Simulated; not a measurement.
# CdS (Greenockite) (P6_3mc): a series of runs

One crystal, CdS (Greenockite), is run at these levels: LDA, RPBE+D3(BJ); tasks: elastic constants, single point, equation of state.

Program: an electronic-structure code. These are calculated values, not measurements. Logs are shortened: lines on timing, memory, paths and dates and some standing lists are left out, and cuts for length are marked.

**Experimental background.**

From “Isotope dependence of band-gap energy”, 2008, arxiv:0807.2152, for a bulk crystal of CdS: band gap 2.5809 ± 0.0002 eV.

The runs below are set against these values where they give the same quantity.

## 1. Starting point

It takes space group P6_3mc (No. 186, hexagonal). Conventional cell: a = 4.150 Å, b = 4.150 Å, c = 6.737 Å, α = 90.00°, β = 90.00°, γ = 120.00°. Cd (site symmetry 3m) has 4 S at 2.53 to 2.54 Å as nearest neighbours. S (site symmetry 3m) has 4 Cd at 2.53 to 2.54 Å as nearest neighbours.

## 2. Elastic constants, LDA

File input.yaml:

```yaml
crystal:
  lattice:
    - [4.15, 0.0, 0.0]
    - [-2.075, 3.5940054257, 0.0]
    - [0.0, 0.0, 6.737]
  atoms:
    - { symbol: Cd, position: [0.6666666667, 0.3333333333, 0.5] }
    - { symbol: Cd, position: [0.3333333333, 0.6666666667, 0.0] }
    - { symbol: S, position: [0.6666666667, 0.3333333333, 0.875] }
    - { symbol: S, position: [0.3333333333, 0.6666666667, 0.375] }
hamiltonian:
  xc: lda
  pseudopotentials: { kind: paw }
kpoints:
  mp_grid: { grid: [6, 6, 4] }
scf:
  occupations: { method: fixed }
output:
  forces: true
  stress: true
elastic:
  mode: relaxed_ion
  stencil: two_point
```

Potentials or basis: built-in PAW.

Command:

```bash
> dft run input.yaml --threads 2 --pin off --max-ram 5120MiB --backend cpu --events-out ev --progress --plain --runs-dir out
```

Standard output:

```text
Warning: RAYON_NUM_THREADS=2 ignored (pool sized by the plan → 2); use --threads N
Engine: dft, aarch64-unknown-linux-gnu
Pseudopotentials: kind: paw
Pseudopotential: Cd, paw, valence charge 20, recommended cutoff 420 eV (normal), Cd.paw
Pseudopotential: S, paw, valence charge 6, recommended cutoff 420 eV (normal), S.paw
Functional definition: SPW92
  exchange = slater_x
  correlation = pw_c
Crystal: 4 atoms, lattice volume = 100.483 Å³
Basis set: ecut = 420 eV, 1973 PW (Γ)
Bands: 32, of which v1, the nominal top of the filled ones, is band 26 counted from 1 (25 counted from 0)
Symmetry: 12 space group operations
Space group: P63mc (ITA 186), of the structure as read, at distance tolerance 4.6e-5 Å
k-points: 21 of 144 (time reversal used)
Non-local potential: Cd, projectors of the file, l = 0: 3, l = 1: 2, l = 2: 2, l = 3: 1
Non-local potential: S, projectors of the file, l = 0: 2, l = 1: 2, l = 2: 2
PAW form: soft (Blöchl's): semilocal exchange-correlation on the pseudo side does not see the compensation charge
PAW frozen core: Cd, regenerated for the run's functional, and the local potential with it (the file was generated under x = pbe(κ = 0.804, μ = 0.2195149727645171), c = pbe(β = 0.06672455060314922))
PAW frozen core: S, regenerated for the run's functional, and the local potential with it (the file was generated under x = pbe(κ = 0.804, μ = 0.2195149727645171), c = pbe(β = 0.06672455060314922))
PAW one-centre angular grid: Cd, 590 points (default); XC on 64 Gauss nodes
PAW one-centre angular grid: S, 110 points (default); XC on 64 Gauss nodes
Initial density: superposition of atomic densities (neutral atoms: chi_scale 0, normalization atom), corrected by the library's trained network
Initial wavefunctions: pseudopotential atomic-orbital guess
Functional: x = slater, c = lda
SCF iter   1: F=—  HF=-17977.260248 eV  |F-HF|=—  |Δ(HF+E_count)|=         —  Δρ=8.30e-3  dr2=6.87e-2  ethr=1.77e-3  ⟨swp⟩=4.8  Hψ=2274  notcnv=0  defer=82
preconditioner: auto → Resta (q_TF=auto, 2.445 Å⁻¹)  ε∞=4.8  [insulator: Δε(μ)=0.812 eV  Ē_g=11.384 eV  n_scr=22 (ndim 8)  ℏωp=22.2 eV  f_vac=0.131  ε∞_Penn≈4.8]
SCF iter   2: F=—  HF=-17977.241969 eV  |F-HF|=—  |Δ(HF+E_count)|=   1.83e-2  Δρ=3.40e-3  dr2=1.25e-2  ethr=1.32e-4  ⟨swp⟩=3.0  Hψ=1260  notcnv=0  defer=83
SCF iter   3: F=—  HF=-17977.238297 eV  |F-HF|=—  |Δ(HF+E_count)|=   3.67e-3  Δρ=9.53e-4  dr2=8.21e-4  ethr=2.41e-5  ⟨swp⟩=2.0  Hψ=796  notcnv=0  defer=83
SCF iter   4: F=—  HF=-17977.238147 eV  |F-HF|=—  |Δ(HF+E_count)|=   1.50e-4  Δρ=2.68e-4  dr2=9.42e-5  ethr=1.58e-6  ⟨swp⟩=2.3  Hψ=1020  notcnv=0  defer=83
SCF iter   5: F=—  HF=-17977.238146 eV  |F-HF|=—  |Δ(HF+E_count)|=   6.71e-7  Δρ=7.69e-5  dr2=7.58e-6  ethr=1.81e-7  ⟨swp⟩=2.9  Hψ=1125  notcnv=0  defer=36
SCF iter   6: F=—  HF=-17977.238159 eV  |F-HF|=—  |Δ(HF+E_count)|=   1.24e-5  Δρ=1.26e-5  dr2=2.71e-7  ethr=1.46e-8  ⟨swp⟩=2.0  Hψ=704  notcnv=0  defer=36
SCF iter   7: F=—  HF=-17977.238186 eV  |F-HF|=—  |Δ(HF+E_count)|=   2.73e-5  Δρ=3.24e-6  dr2=1.17e-8  ethr=5.22e-10  ⟨swp⟩=2.1  Hψ=915  notcnv=0  defer=36
SCF iter   8: F=—  HF=-17977.238186 eV  |F-HF|=—  |Δ(HF+E_count)|=   6.10e-9  Δρ=5.78e-7  dr2=5.61e-10  ethr=2.26e-11  ⟨swp⟩=2.0  Hψ=758  notcnv=0  defer=36
SCF iter   9: F=—  HF=-17977.238186 eV  |F-HF|=—  |Δ(HF+E_count)|=  2.58e-10  Δρ=2.04e-7  dr2=3.81e-11  ethr=1.08e-12  ⟨swp⟩=2.2  Hψ=940  notcnv=0  defer=36
SCF iter  10: F=—  HF=-17977.238186 eV  |F-HF|=—  |Δ(HF+E_count)|=  3.64e-12  Δρ=3.85e-8  dr2=1.38e-12  ethr=7.32e-14 (applied; sched 1.00e-12)  ⟨swp⟩=2.1  Hψ=1115  notcnv=0  defer=36
SCF iter  11: F=-17977.238186 eV  HF=-17977.238186 eV  |F-HF|=0.00e0  |Δ(HF+E_count)|=  7.28e-12  Δρ=8.38e-9  dr2=9.01e-14  ethr=1.00e-12  ⟨swp⟩=9.1  Hψ=3253  notcnv=0
SCF 1 converged in 11 iterations: F = -17977.238186 eV  dr2 = 9.01e-14
relax step   1: F+E_penalty+E_count = -17977.23818595 eV  Δ(F+E_penalty+E_count) = +0.000e0 eV  max|allowed force component| = 6.059e-2 eV/Å  Δτ_max = 0.0000 Å  (11 SCF iters, accepted)
Initial density: handed on by an earlier stage of this run
Initial wavefunctions: pseudopotential atomic-orbital guess (no wavefunctions were taken with the density)
iter 1 solved again at ethr=1.07e-3 eV; its pass at ethr=3.10e-3 eV (dr2=5.56e-1 eV) is discarded
SCF iter   1: F=—  HF=-17977.481363 eV  |F-HF|=—  |Δ(HF+E_count)|=         —  Δρ=2.60e-2  dr2=5.65e-1  ethr=1.07e-3  ⟨swp⟩=1.0  Hψ=3080  notcnv=0  defer=39
preconditioner: auto → Resta (q_TF=auto, 2.445 Å⁻¹)  ε∞=4.8  [insulator: Δε(μ)=0.910 eV  Ē_g=11.449 eV  n_scr=22 (ndim 8)  ℏωp=22.2 eV  f_vac=0.117  ε∞_Penn≈4.8]
SCF iter   2: F=—  HF=-17977.262719 eV  |F-HF|=—  |Δ(HF+E_count)|=   2.19e-1  Δρ=8.52e-3  dr2=7.46e-2  ethr=1.07e-3  ⟨swp⟩=2.0  Hψ=1015  notcnv=0  defer=83
SCF iter   3: F=—  HF=-17977.237184 eV  |F-HF|=—  |Δ(HF+E_count)|=   2.55e-2  Δρ=1.17e-3  dr2=6.70e-4  ethr=1.43e-4  ⟨swp⟩=2.2  Hψ=1019  notcnv=0  defer=84
[... 296 lines left out ...]
SCF iter   2: F=-17977.238975 eV  HF=-17977.238975 eV  |F-HF|=0.00e0  |Δ(HF+E_count)|=  3.64e-12  Δρ=1.34e-9  dr2=3.25e-15  ethr=1.00e-12  ⟨swp⟩=4.0  Hψ=4530  notcnv=0
SCF 31 converged in 2 iterations: F = -17977.238975 eV  dr2 = 3.25e-15
SCF converged after 7 iterations
Free energy (F): -17977.238995 eV
Harris-Foulkes:  -17977.238995 eV  (|F-HF|=0.00e0)
Internal energy: -17977.238995 eV  (E = F + TS)
E sigma→0 (E₀):  -17977.238995 eV
Fermi energy:    6.448502 eV
--- Per-component energies (eV) ---
  E_band       = -1034.784760
  E_kinetic    = 1222.978023
  E_local      = -8083.325736  (includes V_loc(G=0)·N_el)
  E_nonlocal   = 140.964101
  E_hartree    = 3697.813758
  E_xc         = -542.384103
  E_vxc        = -616.758482  (∫ρ·V_xc dr)
  E_paw        = -9032.778767  (= ΣΔE_a)
  E_vpaw       = -1094.270214  (= ΣTr[D̂ρ^β])
  E_aug_tail   = 0.000026  (compensation charges beyond the density's cutoff)
  E_ewald      = -5382.345830
  E_core_change = 1.839533  (= ΣΔE_core)
  E_smearing   = -0.000000  (= −TS)
  E_closure    = -0.000000  (closes the sum)
  Σ components = -17977.238995   (vs F -17977.238995, Δ=0.00e0)
--- Forces (eV/Å), atoms counted from 1 ---
  atom   1  Cd     0.00000000    -0.00000000     0.00000225
  atom   2  Cd    -0.00000000     0.00000000     0.00000225
  atom   3  S      0.00000000    -0.00000000     0.00000215
  atom   4  S     -0.00000000     0.00000000     0.00000215
  max |Σ_I F_I| component: 8.81e-6 eV/Å
--- Stress (GPa, compression-positive) ---
       -3.171330       0.000000      -0.000000
        0.000000      -3.171330      -0.000000
       -0.000000       0.000000      -3.016648
  P = ⅓ Tr σ = -3.1198 GPa (-31.198 kbar)
--- Band table (eV; the first three rows and the last of 21) ---
  k-point 0: bands = ["-94.6446", "-94.6445", "-55.7941", "-55.7939", "-55.7939", "-55.7938", "-55.7938", "-55.7935", "-5.8442", "-5.4019", "-1.2424", "-1.2363", "-1.2363", "-1.1542", "-1.1542", "-0.8290", "-0.8290", "-0.7370", "-0.7370", "-0.3985", "2.0341", "5.6866", "5.6866", "6.4083", "6.4485", "6.4485", "7.3631", "8.9691", "12.7160", "12.7160", "13.0430", "13.8283"]
[... 3 lines left out ...]
--- Elastic constants: 3 strain directions × 2 members + reference (group order 12) ---
  dense FFT box of the reference and of every strained cell: 30×30×48
  strains applied: 11, 33, 23; error gains: componentwise 1.00 (the most a stress slope's error grows in a printed constant), spectral 1.41 (1 for all six strains in a standard setting)
  reference relaxed by the batch: 5 steps; max|allowed force component| 6.06e-2 eV/Å at the deck's positions, 1.94e-8 at the last accepted step, 4.75e-8 by the solve of record
  largest displacement 6.7e-3 Å; the constants are those of the deck's cell at these positions:
  atoms:
    - { symbol: Cd, position: [0.6666666666666666, 0.3333333333333333, 0.498998738201102] }
    - { symbol: Cd, position: [0.3333333333333333, 0.6666666666666666, -0.0010012617988979444] }
    - { symbol: S, position: [0.6666666666666666, 0.3333333333333333, 0.8760012617988978] }
    - { symbol: S, position: [0.3333333333333333, 0.6666666666666666, 0.3760012617988979] }
  C = ∂σ_k/∂η_j (tension-positive GPa; Voigt order 11 22 33 23 13 12):
        81.855     42.148     34.684      0.000     -0.000      0.000
        42.148     81.855     34.684      0.000     -0.000     -0.000
        34.856     34.856     90.295      0.000     -0.000      0.000
        -0.000     -0.000     -0.000     17.590      0.000     -0.000
         0.000      0.000      0.000      0.000     17.590      0.000
         0.000      0.000      0.000     -0.000     -0.000     19.854
  reference stress σ⁰ (GPa):      3.171      3.171      3.017      0.000      0.000     -0.000
  C* (energy form; C + prestress term) asymmetry max|C*_kj − C*_jk| = 1.758e-2 GPa — a small one proves nothing (zero by symmetry where the batch's group is 432, −43m or m−3m); a large one is finite-difference/SCF noise where every solve meets its electron count
  moduli (Voigt/Reuss/Hill, GPa): K = 53.04/53.04/53.04   G = 20.49/19.95/20.22   E = 53.82   ν = 0.331
  mechanically stable: yes (min eigenvalue of sym C = 17.59 GPa)
  strain η (Voigt 11):  stress-route row diagonal C_11 = 81.86 GPa, energy-path curvature d²(F+E_count+ΔE)/dδ²/Ω₀ = 81.89 GPa
         δ    σ_11 (GPa)             F (eV)   n_scf  n_hpsi   n_pw
    -2.000e-3       3.0073      -17977.2428732       2    8887   1972   relax 4 steps, max|allowed force component| 2.62e-5 eV/Å
     2.000e-3       3.3347      -17977.2349180       2    8864   1982   relax 3 steps, max|allowed force component| 4.50e-6 eV/Å
  strain η (Voigt 33):  stress-route row diagonal C_33 = 90.30 GPa, energy-path curvature d²(F+E_count+ΔE)/dδ²/Ω₀ = 90.23 GPa
         δ    σ_33 (GPa)             F (eV)   n_scf  n_hpsi   n_pw
    -2.000e-3       2.8358      -17977.2426638       2    4769   1972   relax 3 steps, max|allowed force component| 1.15e-6 eV/Å
     2.000e-3       3.1970      -17977.2351020       2    4774   1984   relax 3 steps, max|allowed force component| 1.84e-6 eV/Å
  strain η (Voigt 23):  stress-route row diagonal C_44 = 17.59 GPa, energy-path curvature d²(F+E_count+ΔE)/dδ²/Ω₀ = 16.04 GPa
         δ    σ_23 (GPa)             F (eV)   n_scf  n_hpsi   n_pw
    -2.000e-3      -0.0352      -17977.2389753       2   10682   1974   relax 3 steps, max|allowed force component| 6.78e-7 eV/Å
     2.000e-3       0.0352      -17977.2389753       2   10664   1974   relax 3 steps, max|allowed force component| 1.82e-5 eV/Å
```

Wall time 2.1 min (2 threads of Arm Neoverse V1, shared host); peak memory 0.41 GiB.

What came out:

- Free energy: -17977.2390 eV
- Pressure: -3.1 GPa
- Band gap on the k mesh: 0.91 eV, direct
- Voigt bulk modulus: 53 GPa

Elastic tensor in Voigt notation (GPa, in the Cartesian axes of the cell as first typed):
```
82 42 35  0  0  0
42 82 35  0  0  0
35 35 90  0  0  0
 0  0  0 18  0  0
 0  0  0  0 18  0
 0  0  0  0  0 20
```

Caveat: the cell is more than 3 GPa from zero pressure, which shifts response properties; the PAW data sets come from PBE, with cores solved anew for the run's functional, which leaves a small shift of forces and pressure.

## 3. Single point, RPBE+D3(BJ), 23.61 Å³/atom (volume scaled by 0.94)

File input.yaml:

```yaml
crystal:
  lattice:
    - [4.0652823512, 0.0, 0.0]
    - [-2.0326411756, 3.5206377897, 0.0]
    - [0.0, 0.0, 6.5994716144]
  atoms:
    - { symbol: Cd, position: [0.6666666667, 0.3333333333, 0.5] }
    - { symbol: Cd, position: [0.3333333333, 0.6666666667, 0.0] }
    - { symbol: S, position: [0.6666666667, 0.3333333333, 0.875] }
    - { symbol: S, position: [0.3333333333, 0.6666666667, 0.375] }
hamiltonian:
  xc: rpbe
  pseudopotentials: { kind: paw }
  dispersion: d3bj
kpoints:
  mp_grid: { grid: [7, 7, 4] }
scf:
  occupations: { method: fermi_dirac, width: 0.05 }
output:
  forces: true
  stress: true
  eigenvalues: true
```

Potentials or basis: built-in PAW.

Command:

```bash
> dft run input.yaml --threads 2 --pin off --max-ram 5120MiB --backend cpu --events-out ev --progress --plain --runs-dir out
```

Wall time 3.3 s (2 threads of Arm Neoverse V1, shared host); peak memory 0.34 GiB.

It converged, with:

```yaml
Free_energy: -18343.8072 eV
Pressure: -0.9 GPa
Largest_force: 0.105 eV/Å
Band_gap_on_the_k_mesh: 1.52 eV, direct
```

Caveat: odd divisions of the mesh miss points on the zone boundary, where band edges often lie, so the gap on the mesh can be too wide; the PAW data sets come from PBE, with cores solved anew for the run's functional, which leaves a small shift of forces and pressure.

## 4. Single point, RPBE+D3(BJ), 24.12 Å³/atom (volume scaled by 0.96)

input.yaml, as its differences from that of step 3:

```diff
@@ -2,5 +2,5 @@
   lattice:
-    - [4.0652823512, 0.0, 0.0]
-    - [-2.0326411756, 3.5206377897, 0.0]
-    - [0.0, 0.0, 6.5994716144]
+    - [4.0939120434, 0.0, 0.0]
+    - [-2.0469560217, 3.5454318304, 0.0]
+    - [0.0, 0.0, 6.6459482979]
   atoms:
```

Command:

```bash
> dft run input.yaml --threads 2 --pin off --max-ram 5120MiB --backend cpu --events-out ev --progress --plain --runs-dir out
```

Wall time 3.3 s (2 threads of Arm Neoverse V1, shared host); peak memory 0.34 GiB.

Results (log left out):

```yaml
Free_energy: -18343.7880 eV
Pressure: -2.2 GPa
Largest_force: 0.099 eV/Å
Band_gap_on_the_k_mesh: 1.48 eV, direct
```

Caveat: odd divisions of the mesh miss points on the zone boundary, where band edges often lie, so the gap on the mesh can be too wide; the PAW data sets come from PBE, with cores solved anew for the run's functional, which leaves a small shift of forces and pressure.

## 5. Single point, RPBE+D3(BJ), 24.62 Å³/atom (volume scaled by 0.98)

input.yaml, as its differences from that of step 4:

```diff
@@ -2,5 +2,5 @@
   lattice:
-    - [4.0939120434, 0.0, 0.0]
-    - [-2.0469560217, 3.5454318304, 0.0]
-    - [0.0, 0.0, 6.6459482979]
+    - [4.1221468118, 0.0, 0.0]
+    - [-2.0610734059, 3.5698838571, 0.0]
+    - [0.0, 0.0, 6.6917838725]
   atoms:
```

Command:

```bash
> dft run input.yaml --threads 2 --pin off --max-ram 5120MiB --backend cpu --events-out ev --progress --plain --runs-dir out
```

Wall time 3.4 s (2 threads of Arm Neoverse V1, shared host); peak memory 0.34 GiB.

The run converged. Its results:

| Item | Value |
| --- | --- |
| Free energy | -18343.7533 eV |
| Pressure | -3.3 GPa |
| Largest force | 0.094 eV/Å |
| Band gap on the k mesh | 1.43 eV, direct |

Caveat: odd divisions of the mesh miss points on the zone boundary, where band edges often lie, so the gap on the mesh can be too wide; the PAW data sets come from PBE, with cores solved anew for the run's functional, which leaves a small shift of forces and pressure.

## 6. Single point, RPBE+D3(BJ), 25.12 Å³/atom

input.yaml, as its differences from that of step 5:

```diff
@@ -2,5 +2,5 @@
   lattice:
-    - [4.1221468118, 0.0, 0.0]
-    - [-2.0610734059, 3.5698838571, 0.0]
-    - [0.0, 0.0, 6.6917838725]
+    - [4.15, 0.0, 0.0]
+    - [-2.075, 3.5940054257, 0.0]
+    - [0.0, 0.0, 6.737]
   atoms:
@@ -22 +22,5 @@
   eigenvalues: true
+  write_density: true
+  write_potential: true
+  elf: true
+  volumetric_format: npy
```

Potentials or basis: built-in PAW.

Command:

```bash
> dft run input.yaml --threads 2 --pin off --max-ram 5120MiB --backend cpu --events-out ev --progress --plain --runs-dir out
```

Wall time 5.3 s (2 threads of Arm Neoverse V1, shared host); peak memory 0.36 GiB.

It converged, with:

```yaml
Free_energy: -18343.7048 eV
Pressure: -4.4 GPa
Largest_force: 0.089 eV/Å
Band_gap_on_the_k_mesh: 1.38 eV, direct
```

Caveat: odd divisions of the mesh miss points on the zone boundary, where band edges often lie, so the gap on the mesh can be too wide; the PAW data sets come from PBE, with cores solved anew for the run's functional, which leaves a small shift of forces and pressure.

## 7. Single point, RPBE+D3(BJ), 25.62 Å³/atom (volume scaled by 1.02)

input.yaml, as its differences from that of step 6:

```diff
@@ -2,5 +2,5 @@
   lattice:
-    - [4.15, 0.0, 0.0]
-    - [-2.075, 3.5940054257, 0.0]
-    - [0.0, 0.0, 6.737]
+    - [4.1774842447, 0.0, 0.0]
+    - [-2.0887421223, 3.6178074798, 0.0]
+    - [0.0, 0.0, 6.7816171943]
   atoms:
@@ -22,5 +22 @@
   eigenvalues: true
-  write_density: true
-  write_potential: true
-  elf: true
-  volumetric_format: npy
```

Command:

```bash
> dft run input.yaml --threads 2 --pin off --max-ram 5120MiB --backend cpu --events-out ev --progress --plain --runs-dir out
```

Wall time 3.8 s (2 threads of Arm Neoverse V1, shared host); peak memory 0.35 GiB.

Results (log left out):

```yaml
Free_energy: -18343.6440 eV
Pressure: -5.3 GPa
Largest_force: 0.084 eV/Å
Band_gap_on_the_k_mesh: 1.34 eV, direct
```

Caveat: odd divisions of the mesh miss points on the zone boundary, where band edges often lie, so the gap on the mesh can be too wide; the PAW data sets come from PBE, with cores solved anew for the run's functional, which leaves a small shift of forces and pressure.

## 8. Single point, RPBE+D3(BJ), 26.13 Å³/atom (volume scaled by 1.04)

input.yaml, as its differences from that of step 7:

```diff
@@ -2,5 +2,5 @@
   lattice:
-    - [4.1774842447, 0.0, 0.0]
-    - [-2.0887421223, 3.6178074798, 0.0]
-    - [0.0, 0.0, 6.7816171943]
+    - [4.2046115259, 0.0, 0.0]
+    - [-2.1023057629, 3.6413003944, 0.0]
+    - [0.0, 0.0, 6.8256549035]
   atoms:
```

Command:

```bash
> dft run input.yaml --threads 2 --pin off --max-ram 5120MiB --backend cpu --events-out ev --progress --plain --runs-dir out
```

Run time: 3.8 s. Hardware: 2 threads of Arm Neoverse V1, shared host; peak memory 0.35 GiB.

Results (log left out):

```
Free energy            : -18343.5723 eV
Pressure               : -6.1 GPa
Largest force          : 0.079 eV/Å
Band gap on the k mesh : 1.29 eV, direct
```

Caveat: odd divisions of the mesh miss points on the zone boundary, where band edges often lie, so the gap on the mesh can be too wide; the PAW data sets come from PBE, with cores solved anew for the run's functional, which leaves a small shift of forces and pressure.

## 9. Single point, RPBE+D3(BJ), 26.63 Å³/atom (volume scaled by 1.06)

input.yaml, as its differences from that of step 8:

```diff
@@ -2,5 +2,5 @@
   lattice:
-    - [4.2046115259, 0.0, 0.0]
-    - [-2.1023057629, 3.6413003944, 0.0]
-    - [0.0, 0.0, 6.8256549035]
+    - [4.2313932131, 0.0, 0.0]
+    - [-2.1156966065, 3.6644940159, 0.0]
+    - [0.0, 0.0, 6.8691315847]
   atoms:
```

Potentials or basis: built-in PAW.

Command:

```bash
> dft run input.yaml --threads 2 --pin off --max-ram 5120MiB --backend cpu --events-out ev --progress --plain --runs-dir out
```

Wall time 3.9 s (2 threads of Arm Neoverse V1, shared host); peak memory 0.35 GiB.

The run converged. Its results:

- Free energy: -18343.4908 eV
- Pressure: -6.9 GPa
- Largest force: 0.075 eV/Å
- Band gap on the k mesh: 1.24 eV, direct

Caveat: odd divisions of the mesh miss points on the zone boundary, where band edges often lie, so the gap on the mesh can be too wide; the PAW data sets come from PBE, with cores solved anew for the run's functional, which leaves a small shift of forces and pressure.

## 10. Equation of state, RPBE+D3(BJ)

This step only gathers the single runs of the series.

Results:

* Equilibrium volume: 23.31 Å³/atom (rough: see the caveat)
* Bulk modulus at fixed shape and positions: 69 GPa (rough)

Energy against volume, from the lowest point:
```csv
volume (Å³/atom),energy (meV/atom)
23.614,0.00
24.116,4.80
24.618,13.48
25.121,25.60
25.623,40.80
26.126,58.73
26.628,79.10
```

Caveat: the potentials were made for another functional, which shifts forces and pressure; the minimum lies near or beyond the end of the volumes run; the cell was scaled at fixed shape and fractional positions, which overstates the stiffness of a crystal with free parameters, most of all of layers and chains.

## 11. Comparison with measurements

Step 2. Against the measured gap of CdS, 2.5809 eV (quoted in “Isotope dependence of band-gap energy”, 2008, arxiv:0807.2152), the calculated 0.91 eV is off by -1.67 eV. So large a miss can be the level of theory's own, or it may mean another phase, state or a wrong row. Spin-orbit coupling on Cd is left out. The value is that of LDA, without temperature or zero-point motion. Semilocal functionals fall short of measured gaps as a rule.
